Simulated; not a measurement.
# CuAu: the effect of functional

CuAu:

```
CELL_PARAMETERS angstrom
2.84774 0.00000 0.00000
0.00000 2.84774 0.00000
0.00000 0.00000 3.73349
ATOMIC_POSITIONS crystal
Au 0.00000 0.00000 0.00000
Cu 0.50000 0.50000 0.50000
```

The cell isn't the ideal one: volume scaled by 1.04.

Alike in all runs:

```yaml
Program: an electronic-structure code
Task: single point
Potentials_or_basis: all-electron LAPW, scalar-relativistic
Cutoff: 263 eV (chosen from the basis error)
Basis_error_allowed: 0.001 eV/atom
k_mesh: 9 × 9 × 7
Occupations: fermi-dirac, width 0.05 eV
Spin: no spin polarisation
```

```csv
functional,pressure (GPa)
LDA,?
PBEsol,-9.3
r2SCAN,-5.9
```

Question: What does the run with functional LDA give?

Answer: Pressure -14.1 GPa.

Timing: 3 timed runs behind this (inputs of 2 atoms) took 24 to 27 s of wall time each, on one thread of Arm Neoverse V2. The hosts were shared, so the times are rough. The program was a development build.
